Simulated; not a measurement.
## One structure type, several compounds

Level of theory: DFT, r2SCAN, all-electron LAPW, scalar-relativistic.

All compounds have space group Fm-3m with 1 atom in the primitive cell. V0, B0 and B0′ come from third-order Birch–Murnaghan fits to pressures at five volumes, with shape and internal coordinates held; prototypes and MP cells needn't be known phases. No run is spin-polarised.

Where the f shell is localised, expect the real compound to differ from this run without U.

Where a row has no spin, whether a magnetic state lies lower isn't shown here.

No spin–orbit coupling, which matters for the heavy atoms here.

Sr: Sr 4a (0.000 0.000 0.000); MP-relaxed cell mp-76; 9×9×9 mesh, smearing 0.03 eV; no spin
Al: Al 4a (0.000 0.000 0.000); MP-relaxed cell mp-134; 15×15×15 mesh, smearing 0.03 eV; no spin
Ce: Ce 4a (0.000 0.000 0.000); MP-relaxed cell mp-28; 15×15×15 mesh, smearing 0.08 eV; no spin
Ta: Ta 4a (0.000 0.000 0.000); MP-relaxed cell mp-6986; 14×14×14 mesh, smearing 0.08 eV; no spin
Y: Y 4a (0.000 0.000 0.000); MP-relaxed cell mp-9; 12×12×12 mesh, smearing 0.03 eV; no spin
K: K 4a (0.000 0.000 0.000); MP-relaxed cell mp-10157; 11×11×11 mesh, smearing 0.05 eV; no spin

Q: Order the compounds by bulk modulus, lowest first.
A. Y
B. Sr
C. Al
D. K
E. Ce
F. Ta

A: D (3 GPa), B (11 GPa), A (37 GPa), E (42 GPa), C (94 GPa), F (196 GPa).

Run times: 30 timed runs behind this took 1.9 to 41 s of wall time each (median 10 s), on one thread of Intel Xeon Platinum 8488C (Sapphire Rapids), where recorded. Some hosts were shared with other jobs. The program was a development build.
